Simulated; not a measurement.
Input and command of a calculation (plane waves; scalar-relativistic PAW potentials unless the input names others):

```yaml
crystal:
  lattice:
    - [-2.1444637, 2.1444637, 0.99289963]
    - [2.1444637, -2.1444637, 0.99289963]
    - [2.1444637, 2.1444637, -0.99289963]
  atoms:
    - { symbol: Hg, position: [0.25, 0.75, 0.5] }
    - { symbol: Te, position: [0.0, 0.0, 0.0] }
basis:
  ecutwfc: 420
kpoints:
  mp_grid: { grid: [24, 24, 24] }
hamiltonian:
  xc: pbesol
scf:
  occupations: { method: gaussian, width: 0.15 }
  max_iter: 100
output:
  forces: true
  eigenvalues: true
  stress: true
```

```bash
dft run input.yaml --threads 1 --pin off --max-ram 2560MiB --backend cpu --events-out ev --progress --plain --runs-dir out
```

Abridged log:
```
Basis set: ecut = 420 eV, 363 PW (Γ), exchange–correlation on 48×48×48 points (8 copies of the dense FFT grid, shifted against one another)
Bands: 22, of which v1, the nominal top of the filled ones, is band 18 counted from 1 (17 counted from 0)
Symmetry: 8 space group operations
k-points: 1063 of 13824 (time reversal used)
SCF iter   1: F=—  HF=-20531.717263 eV  |F-HF|=—  |Δ(HF+E_count)|=         —  Δρ=5.78e-2  dr2=5.74e-1  ethr=1.77e-3  ⟨swp⟩=5.9  Hψ=109109  notcnv=0
SCF iter   2: F=—  HF=-20531.586073 eV  |F-HF|=—  |Δ(HF+E_count)|=   1.31e-1  Δρ=3.40e-2  dr2=2.01e-1  ethr=1.59e-3  ⟨swp⟩=2.0  Hψ=36021  notcnv=0  defer=33
SCF iter   3: F=—  HF=-20531.518182 eV  |F-HF|=—  |Δ(HF+E_count)|=   6.79e-2  Δρ=4.02e-3  dr2=2.28e-3  ethr=5.58e-4  ⟨swp⟩=2.0  Hψ=35867  notcnv=0  defer=33
SCF iter   4: F=—  HF=-20531.517451 eV  |F-HF|=—  |Δ(HF+E_count)|=   7.31e-4  Δρ=1.18e-3  dr2=1.76e-4  ethr=6.34e-6  ⟨swp⟩=2.0  Hψ=44241  notcnv=0  defer=33
SCF iter   5: F=—  HF=-20531.517447 eV  |F-HF|=—  |Δ(HF+E_count)|=   3.84e-6  Δρ=2.72e-4  dr2=7.95e-6  ethr=4.88e-7  ⟨swp⟩=2.0  Hψ=40757  notcnv=0  defer=33
SCF iter   6: F=—  HF=-20531.517439 eV  |F-HF|=—  |Δ(HF+E_count)|=   7.73e-6  Δρ=5.65e-5  dr2=3.58e-7  ethr=2.21e-8  ⟨swp⟩=2.0  Hψ=41464  notcnv=0  defer=33
SCF iter   7: F=-20531.517439 eV  HF=-20531.517439 eV  |F-HF|=3.73e-8  |Δ(HF+E_count)|=   4.84e-8  Δρ=1.34e-5  dr2=4.09e-8  ethr=2.78e-10  ⟨swp⟩=6.1  Hψ=99310  notcnv=0
SCF 1 converged in 7 iterations: F = -20531.517439 eV  dr2 = 4.09e-8
SCF converged after 7 iterations
Free energy (F): -20531.517439 eV
Harris-Foulkes:  -20531.517439 eV  (|F-HF|=3.73e-8)
Internal energy: -20531.512683 eV  (E = F + TS)
E sigma→0 (E₀):  -20531.515061 eV
Entropy (-TS):   -0.004756 eV (-2.378 meV/atom)
Fermi energy:    47.604652 eV
--- Forces (eV/Å), atoms counted from 1 ---
  atom   1  Hg     0.00000000     0.00000000     0.00000000
  atom   2  Te     0.00000000     0.00000000     0.00000000
--- Stress (GPa, compression-positive) ---
      750.482678       0.000000       0.000000
        0.000000     750.482678       0.000000
        0.000000       0.000000    1356.452065
  P = ⅓ Tr σ = 952.4725 GPa (9524.725 kbar)
```

**Question.** The run was meant for a cell not far from equilibrium. What should be changed?

**Answer.** The fault is a lattice far too small (lattice vectors times 0.700). Setting it back cures it. The run converged all the same, with an energy at zero smearing 18.9 eV/atom above the reference's, pressure 952.47 GPa, largest force 0.000 eV/Å, no gap on the mesh, so convergence alone doesn't show that an input is right. A reference run of the cell with lattice vectors -3.0635 3.0635 1.4184; 3.0635 -3.0635 1.4184; 3.0635 3.0635 -1.4184 Å and the atoms in their places converged with pressure 2.56 GPa, largest force 0.000 eV/Å, no gap on the mesh.

It took 52 s on 1 thread of Arm Neoverse V1, with other jobs on the host, peak memory 0.71 GiB.